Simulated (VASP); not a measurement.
Runs of VASP 6.6.1 on HgF2. It takes space group Fm-3m (No. 225, cubic). Conventional cell: a = 5.556 Å, b = 5.556 Å, c = 5.556 Å, α = 90.00°, β = 90.00°, γ = 90.00°. Hg (site symmetry m-3m) has 8 F at 2.41 Å as nearest neighbours. F (site symmetry -43m) has 4 Hg at 2.41 Å as nearest neighbours. The cell comes from a database or a generator and needn't be the stable form of this composition.

| task | cell | k mesh | cutoff (eV) | smearing | gap on the mesh (eV) | pressure (GPa) | relaxed volume (Å³/atom) |
| --- | --- | --- | --- | --- | --- | --- | --- |
| relaxation of cell and atoms | relaxed | 6 × 6 × 6 | 600 | gaussian 0.1 eV | 0.90 | 0.0 | 15.04 |
| single point | Fm-3m, 14.98 Å³/atom | 8 × 8 × 8 | 520 | gaussian 0.02 eV | 0.90 | 0.3 | - |
| single point | Fm-3m, 14.93 Å³/atom | 6 × 6 × 6 | 520 | gaussian 0.1 eV | 0.90 | 0.7 | - |
| relaxation of cell and atoms | relaxed | 8 × 8 × 8 | 600 | gaussian 0.02 eV | 0.90 | 0.0 | (b) |
| single point | Fm-3m, 14.3 Å³/atom | 6 × 6 × 6 | 520 | gaussian 0.1 eV | (a) | 5.0 | - |

Alike in all rows: level PBE; potentials or basis VASP PAW PBE potentials, release 64 (Hg, F); no spin polarisation.

Estimate the missing entries.

(a) 0.91; (b) 15.03.

Caveats: spin-orbit coupling is left out, which moves the levels of the heavy elements.

A k mesh can miss the band edges, and the runs leave out spin-orbit coupling on Hg.

Wall time of the runs with 3 atoms in the input: PBE single point (2 runs), 12 to 18 s each; PBE cell relaxation (2 runs), 21 to 25 s each. They ran on one MPI rank of Intel Xeon Platinum 8559C (Emerald Rapids). Launch command: `mpirun -np 1 vasp_std > vasp.out`. The times give a sense of scale, and aren't a controlled comparison. The hosts were shared with other jobs, which can slow a run.
